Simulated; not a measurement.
# TiPbO3 (Pm-3m): reference runs

How does TiPbO3 come out in PBE? The cell is run as given and disturbed.

All numbers are computed with an electronic-structure code; they aren't measurements. Logs are shortened: lines on timing, memory, paths and dates and some standing lists are left out, and cuts for length are marked.

### 1 The structure

It takes space group Pm-3m (No. 221, cubic). The conventional cell has a = 3.969 Å, b = 3.969 Å, c = 3.969 Å, α = 90.00°, β = 90.00°, γ = 90.00°. Pb (site symmetry m-3m) has 12 O at 2.81 Å as nearest neighbours. Ti (site symmetry m-3m) has 6 O at 1.98 Å as nearest neighbours. Around O (site symmetry 4/mmm) lie 2 Ti at 1.98 Å.

Measurements of this composition are mostly on another form, of space group No. 99.

### 2 Single point, PBE

input.yaml

```yaml
crystal:
  lattice:
    - [3.969049, 0.0, 0.0]
    - [0.0, 3.969049, 0.0]
    - [0.0, 0.0, 3.969049]
  atoms:
    - { symbol: Pb, position: [0.0, 0.0, 0.0] }
    - { symbol: Ti, position: [0.5, 0.5, 0.5] }
    - { symbol: O, position: [0.0, 0.5, 0.5] }
    - { symbol: O, position: [0.5, 0.5, 0.0] }
    - { symbol: O, position: [0.5, 0.0, 0.5] }
kpoints:
  mp_grid: { grid: [7, 7, 7] }
scf:
  occupations: { method: fermi_dirac, width: 0.05 }
hamiltonian:
  xc: pbe
  pseudopotentials: { kind: all_electron, lapw: { basis_error: 0.001 } }
output:
  forces: true
  stress: true
  eigenvalues: true
  populations: true
```

Potentials or basis: all-electron LAPW, scalar-relativistic.

The run is started by

```
> dft run input.yaml --threads 4 --pin off --max-ram 12288MiB --backend cpu --events-out ev --progress --plain --runs-dir out
```

The log of the run:

```text
Warning: RAYON_NUM_THREADS=4 ignored (pool sized by the plan → 4); use --threads N
Pb: projections on atomic orbitals take those of the free atom 1s2 2s2 2p6 3s2 3p6 3d10 4s2 4p6 4d10 4f14 5s2 5p6 5d10 6s2 6p2, of charge +0.00 (hamiltonian.pseudopotentials.projection_atoms)
Ti: projections on atomic orbitals take those of the free atom 1s2 2s2 2p6 3s2 3p6 3d2 4s2, of charge +0.00 (hamiltonian.pseudopotentials.projection_atoms)
O: projections on atomic orbitals take those of the free atom 1s2 2s2 2p4, of charge +0.00 (hamiltonian.pseudopotentials.projection_atoms)
LAPW: plane waves up to 10.169 Å⁻¹, error target 1.0e-3 eV per atom; small_component_spin mean_spin; O in spheres of 0.924 Å, 8 of its electrons in bands, Dirac shells []; Ti in spheres of 1.060 Å, 20 of its electrons in bands, Dirac shells []; Pb in spheres of 1.186 Å, 46 of its electrons in bands, Dirac shells [] (how accurate: hamiltonian.pseudopotentials.lapw.basis_error, Limitations)
Engine: dft, x86_64-unknown-linux-gnu
Pseudopotentials: kind: all_electron
Pseudopotential: Pb, LAPW, valence charge 46, lapw/all_electron/scalar/gaussian/Pb, Koelling and Harmon's equation, gaussian nucleus
Pseudopotential: Ti, LAPW, valence charge 20, lapw/all_electron/scalar/gaussian/Ti, Koelling and Harmon's equation, gaussian nucleus
Pseudopotential: O, LAPW, valence charge 8, lapw/all_electron/scalar/gaussian/O, Koelling and Harmon's equation, gaussian nucleus
Functional definition: PBE
  parameter kappa = 0.804
  parameter beta = 0.06672455060314922
  exchange = pbe_x(kappa = kappa, mu = beta*pi^2/3)
  correlation = pbe_c(beta = beta)
Crystal: 5 atoms, lattice volume = 62.526 Å³
Basis set: ecut = 393.9924599136545 eV, 1141 PW (Γ), exchange–correlation at level 2
Bands: 54, of which v1, the nominal top of the filled ones, is band 45 counted from 1 (44 counted from 0)
Symmetry: 48 space group operations
Space group: Pm-3m (ITA 221), of the structure as read, at distance tolerance 4.0e-5 Å
k-points: 20 of 343
Non-local potential: Pb, projectors of the file, none
Non-local potential: Ti, projectors of the file, none
Non-local potential: O, projectors of the file, none
[... 18 lines left out ...]
SCF iter  11: F=—  HF=-597449.018258 eV  |F-HF|=—  |Δ(HF+E_count)|=   3.90e-6  Δρ=1.98e-5  dr2=2.38e-7  ethr=5.51e-9  ⟨swp⟩=3.0  Hψ=3220  notcnv=0
SCF iter  12: F=-597449.018258 eV  HF=-597449.018258 eV  |F-HF|=2.00e-8  |Δ(HF+E_count)|=   1.71e-7  Δρ=6.55e-6  dr2=3.36e-8  ethr=2.64e-10  ⟨swp⟩=3.0  Hψ=3271  notcnv=0
SCF 1 converged in 12 iterations: F = -597449.018258 eV  dr2 = 3.36e-8
SCF converged after 12 iterations
Free energy (F): -597449.018258 eV
Harris-Foulkes:  -597449.018258 eV  (|F-HF|=2.00e-8)
Internal energy: -597449.018258 eV  (E = F + TS)
E sigma→0 (E₀):  -597449.018258 eV
Fermi energy:    13.586480 eV
--- Per-component energies (eV) ---
  E_band       = -12691.383267
  E_kinetic    = 684567.708696
  E_xc         = -12426.133173
  E_electrostatic = -1269590.593782  (all electrons and nuclei)
  E_smearing   = -0.000000  (= −TS)
  E_closure    = 0.000000  (closes the sum)
  E_atoms      = -597412.374912  (free atoms, spherical and without spin; not in F)
  Σ components = -597449.018258   (vs F -597449.018258, Δ=0.00e0)
  Basis errors (estimates in eV, not in F): energy 4.9e-4 per atom: plane waves 4.4e-4 (2.5e-4 summed), levels above the bands 7.0e-83, relativity 1.1e-7, radial functions 4.3e-5, core shells 8.5e-7; eigenvalues (radial functions only) 2.1e-5; not estimated: angular momenta, meshes, grids; target (lapw.basis_error) 1.0e-3; muffin-tin radii O 0.924 Å, Ti 1.060 Å, Pb 1.186 Å
--- Forces (eV/Å), atoms counted from 1 ---
  atom   1  Pb    -0.00000000     0.00000000     0.00000000
  atom   2  Ti     0.00000000    -0.00000000     0.00000000
  atom   3  O      0.00000000     0.00000000     0.00000000
  atom   4  O      0.00000000     0.00000000     0.00000000
  atom   5  O      0.00000000    -0.00000000     0.00000000
  max |Σ_I F_I| component: 7.23e-30 eV/Å
--- Stress (GPa, compression-positive) ---
       -0.323133       0.000000       0.000000
        0.000000      -0.323133       0.000000
        0.000000       0.000000      -0.323133
  P = ⅓ Tr σ = -0.3231 GPa (-3.231 kbar)
--- Band table (eV; the first three rows and the last of 20) ---
  k-point 0: bands = ["-518.8133", "-491.5950", "-491.5950", "-491.5950", "-426.0424", "-426.0424", "-426.0424", "-382.9983", "-382.9983", "-382.9967", "-382.9967", "-382.9967", "-125.3924", "-114.4165", "-114.4165", "-114.4165", "-114.4157", "-114.4157", "-114.4157", "-114.4146", "-67.2440", "-67.2440", "-67.2440", "-44.0150", "-20.2434", "-20.2434", "-20.2434", "-4.9686", "-3.9236", "-3.9236", "-2.7182", "-2.7182", "-2.7182", "-2.5769", "-2.5769", "6.9479", "9.0998", "9.0998", "9.0998", "11.4556", "11.4556", "11.4556", "11.9271", "11.9271", "11.9271", "14.5233", "14.5233", "14.5233", "16.5905", "16.5905", "20.2717", "20.2717", "20.2717", "22.8186"]
  k-point 1: bands = ["-518.8133", "-491.5950", "-491.5950", "-491.5950", "-426.0424", "-426.0424", "-426.0424", "-382.9983", "-382.9983", "-382.9967", "-382.9967", "-382.9967", "-125.3924", "-114.4165", "-114.4165", "-114.4165", "-114.4157", "-114.4156", "-114.4156", "-114.4146", "-67.2441", "-67.2440", "-67.2440", "-44.0148", "-20.2543", "-20.2430", "-20.2430", "-4.8792", "-3.8907", "-3.8903", "-2.7258", "-2.7258", "-2.7176", "-2.6148", "-2.5726", "6.5961", "9.1796", "9.1796", "9.3239", "11.2574", "11.2574", "11.4100", "11.6121", "11.8648", "11.8648", "14.5246", "14.8860", "14.8860", "16.5912", "17.1483", "19.0990", "20.0590", "20.0590", "23.1126"]
  k-point 2: bands = ["-518.8133", "-491.5950", "-491.5950", "-491.5950", "-426.0424", "-426.0424", "-426.0424", "-382.9983", "-382.9983", "-382.9967", "-382.9967", "-382.9967", "-125.3924", "-114.4165", "-114.4165", "-114.4165", "-114.4157", "-114.4156", "-114.4156", "-114.4146", "-67.2441", "-67.2440", "-67.2440", "-44.0143", "-20.2786", "-20.2422", "-20.2422", "-4.6685", "-3.8183", "-3.8072", "-2.7427", "-2.7427", "-2.7162", "-2.7083", "-2.5645", "6.0594", "9.0319", "9.3993", "9.3993", "10.7532", "10.7532", "11.3113", "11.8519", "11.8867", "11.8867", "14.5274", "15.5754", "15.5754", "16.5926", "17.2496", "18.1609", "19.5995", "19.5995", "23.8595"]
  k-point 19: bands = ["-518.8133", "-491.5950", "-491.5950", "-491.5950", "-426.0424", "-426.0424", "-426.0424", "-382.9983", "-382.9983", "-382.9967", "-382.9967", "-382.9967", "-125.3924", "-114.4165", "-114.4165", "-114.4165", "-114.4156", "-114.4156", "-114.4156", "-114.4146", "-67.2442", "-67.2442", "-67.2442", "-44.0118", "-20.2931", "-20.2931", "-20.2931", "-3.8509", "-3.8028", "-3.8028", "-2.6841", "-2.6841", "-2.3778", "-2.3600", "-2.3600", "6.4772", "7.7453", "7.7453", "8.1840", "8.6260", "8.6676", "8.6676", "12.4581", "12.4581", "12.4858", "16.3136", "16.4035", "16.4035", "19.0717", "19.3891", "19.3891", "20.2332", "20.2332", "24.3795"]
--- Löwdin populations: 5 sites ---
  site symbol       q [e]
     0     Pb     81.0493
     1     Ti     20.6691
     2      O      8.7140
     3      O      8.7140
     4      O      8.7140
  spilling = 0.001090 (of n_electrons = 128.000000)
```

Run time: 39 s. Hardware: 4 threads of Intel Xeon at 2.50GHz (Skylake/Cascade Lake), shared host; peak memory 0.58 GiB.

Results:

- Free energy: -597449.0183 eV
- Pressure: -0.3 GPa
- Band gap on the k mesh: 1.84 eV, indirect (least direct gap 1.84 eV)
- Loewdin charges: Pb +0.95; Ti +1.33; O -0.71 e

Caveat: spin-orbit coupling is left out, which as a rule narrows the gap of such compounds by several tenths of an eV; an odd mesh through Γ misses points on the zone boundary, where band edges often lie.

### 3 Single point, PBE (atoms moved at random, drawn with an rms of 0.05 Å)

input.yaml

```yaml
crystal:
  lattice:
    - [3.969049, 0.0, 0.0]
    - [0.0, 3.969049, 0.0]
    - [0.0, 0.0, 3.969049]
  atoms:
    - { symbol: Pb, position: [0.00748, -0.006581, -0.00475] }
    - { symbol: Ti, position: [0.503948, 0.50385, 0.51467] }
    - { symbol: O, position: [-0.00423, 0.505931, 0.503954] }
    - { symbol: O, position: [0.502588, 0.495237, -0.010197] }
    - { symbol: O, position: [0.5044, -0.001763, 0.505422] }
kpoints:
  mp_grid: { grid: [7, 7, 7] }
scf:
  occupations: { method: fermi_dirac, width: 0.05 }
hamiltonian:
  xc: pbe
  pseudopotentials: { kind: all_electron, lapw: { basis_error: 0.001 } }
output:
  forces: true
  stress: true
  eigenvalues: true
  populations: true
```

Potentials or basis: all-electron LAPW, scalar-relativistic.

The run is started by

```
> dft run input.yaml --threads 4 --pin off --max-ram 12288MiB --backend cpu --events-out ev --progress --plain --runs-dir out
```

The log of the run:

```text
Warning: RAYON_NUM_THREADS=4 ignored (pool sized by the plan → 4); use --threads N
Pb: projections on atomic orbitals take those of the free atom 1s2 2s2 2p6 3s2 3p6 3d10 4s2 4p6 4d10 4f14 5s2 5p6 5d10 6s2 6p2, of charge +0.00 (hamiltonian.pseudopotentials.projection_atoms)
Ti: projections on atomic orbitals take those of the free atom 1s2 2s2 2p6 3s2 3p6 3d2 4s2, of charge +0.00 (hamiltonian.pseudopotentials.projection_atoms)
O: projections on atomic orbitals take those of the free atom 1s2 2s2 2p4, of charge +0.00 (hamiltonian.pseudopotentials.projection_atoms)
LAPW: plane waves up to 10.687 Å⁻¹, error target 1.0e-3 eV per atom; small_component_spin mean_spin; O in spheres of 0.880 Å, 8 of its electrons in bands, Dirac shells []; Ti in spheres of 1.006 Å, 20 of its electrons in bands, Dirac shells []; Pb in spheres of 1.136 Å, 52 of its electrons in bands, Dirac shells [] (how accurate: hamiltonian.pseudopotentials.lapw.basis_error, Limitations)
Engine: dft, x86_64-unknown-linux-gnu
Pseudopotentials: kind: all_electron
[... 67 lines left out ...]
  k-point 1: bands = ["-626.3657", "-626.3657", "-626.3650", "-518.7179", "-491.6265", "-491.5754", "-491.5726", "-425.9485", "-425.9484", "-425.9450", "-383.0079", "-383.0073", "-383.0064", "-383.0059", "-383.0059", "-125.4017", "-114.4261", "-114.4261", "-114.4256", "-114.4251", "-114.4249", "-114.4248", "-114.4240", "-67.2545", "-67.2543", "-67.2515", "-43.9478", "-20.2161", "-20.1809", "-20.1788", "-4.8777", "-3.9118", "-3.8787", "-2.7348", "-2.7343", "-2.7303", "-2.6203", "-2.5829", "6.5828", "9.1643", "9.1726", "9.3458", "11.1727", "11.1885", "11.4194", "11.5747", "11.8625", "11.8690", "14.5807", "15.0020", "15.0052", "16.6612", "17.2807", "19.1037", "20.0426", "20.0442", "23.1006", "23.6917"]
  k-point 2: bands = ["-626.3657", "-626.3657", "-626.3650", "-518.7179", "-491.6265", "-491.5754", "-491.5726", "-425.9485", "-425.9484", "-425.9450", "-383.0079", "-383.0073", "-383.0064", "-383.0059", "-383.0059", "-125.4017", "-114.4261", "-114.4261", "-114.4256", "-114.4251", "-114.4249", "-114.4248", "-114.4240", "-67.2545", "-67.2542", "-67.2516", "-43.9474", "-20.2405", "-20.1800", "-20.1779", "-4.6623", "-3.8439", "-3.7952", "-2.7539", "-2.7511", "-2.7289", "-2.7110", "-2.5751", "6.0412", "9.0299", "9.3813", "9.3856", "10.7049", "10.7117", "11.3197", "11.8411", "11.8958", "11.9056", "14.5848", "15.6655", "15.6685", "16.6622", "17.2612", "18.2728", "19.5816", "19.5850", "23.8458", "24.8160"]
  k-point 171: bands = ["-626.3657", "-626.3657", "-626.3650", "-518.7179", "-491.6265", "-491.5754", "-491.5726", "-425.9485", "-425.9484", "-425.9450", "-383.0079", "-383.0073", "-383.0064", "-383.0059", "-383.0059", "-125.4017", "-114.4261", "-114.4261", "-114.4256", "-114.4251", "-114.4249", "-114.4248", "-114.4240", "-67.2546", "-67.2543", "-67.2515", "-43.9466", "-20.2351", "-20.2135", "-20.1876", "-4.3646", "-3.7628", "-3.6936", "-2.7928", "-2.7397", "-2.7149", "-2.6713", "-2.5896", "5.6023", "8.4821", "9.1510", "9.5673", "10.0018", "10.5367", "10.8102", "11.6939", "11.7043", "12.3081", "15.1095", "16.1892", "16.2186", "16.6671", "17.5240", "18.3845", "19.1481", "19.2115", "25.3374", "26.4410"]
--- Löwdin populations: 5 sites ---
  site symbol       q [e]
     0     Pb     81.0490
     1     Ti     20.6771
     2      O      8.7159
     3      O      8.7020
     4      O      8.7167
  spilling = 0.001088 (of n_electrons = 128.000000)
```

populations.tsv:

```text
# site	symbol	l	j	q
# orbitals = lowdin
# n_electrons = 128.000000
# spilling = 0.001088
# projection_atom_Pb: 1s2 2s2 2p6 3s2 3p6 3d10 4s2 4p6 4d10 4f14 5s2 5p6 5d10 6s2 6p2
# projection_atom_Ti: 1s2 2s2 2p6 3s2 3p6 3d2 4s2
# projection_atom_O: 1s2 2s2 2p4
0	Pb	0_1S	-	2.000000
0	Pb	0_2S	-	1.999997
0	Pb	0_3S	-	1.999963
0	Pb	0_4S	-	1.999656
0	Pb	0_5S	-	1.996007
0	Pb	0_6S	-	1.922123
0	Pb	1_2P	-	6.000000
0	Pb	1_3P	-	5.999999
0	Pb	1_4P	-	5.999964
0	Pb	1_5P	-	5.996945
0	Pb	1_6P	-	1.138273
0	Pb	2_3D	-	10.000000
0	Pb	2_4D	-	9.999999
0	Pb	2_5D	-	9.996091
0	Pb	3_4F	-	13.999999
1	Ti	0_1S	-	1.999980
1	Ti	0_2S	-	1.998805
1	Ti	0_3S	-	1.962488
1	Ti	0_4S	-	0.423762
1	Ti	1_2P	-	5.999979
1	Ti	1_3P	-	5.989898
1	Ti	2_3D	-	2.302193
2	O	0_1S	-	1.998482
2	O	0_2S	-	1.791348
2	O	1_2P	-	4.926082
3	O	0_1S	-	1.998448
3	O	0_2S	-	1.790606
3	O	1_2P	-	4.912941
4	O	0_1S	-	1.998485
4	O	0_2S	-	1.791589
4	O	1_2P	-	4.926672
```

Wall time 5.1 min (4 threads of Intel Xeon at 2.50GHz (Skylake/Cascade Lake), shared host); peak memory 1.8 GiB.

What came out:

```yaml
Free_energy: -597449.0009 eV
Pressure: 0.6 GPa
Largest_force: 0.420 eV/Å
Band_gap_on_the_k_mesh: 1.88 eV, indirect (least direct gap 1.89 eV)
Loewdin_charges: Pb +0.95; Ti +1.32; O -0.72, -0.70 e
```

Forces on the atoms (eV/Å):
```
Pb  -0.034  0.053  0.088
Ti   0.110 -0.046 -0.025
O    0.244 -0.079 -0.217
O   -0.148  0.051  0.389
O   -0.172  0.021 -0.234
```

Levels at points of the mesh, in eV from the valence-band top:
```csv
k point,band 46,band 47,band 48,band 49,band 50,band 51
"(0.00, 0.00, 0.00)",-0.85,-0.80,-0.79,1.88,1.97,1.98
```

Caveat: spin-orbit coupling is left out, which as a rule narrows the gap of such compounds by several tenths of an eV; an odd mesh through Γ misses points on the zone boundary, where band edges often lie.
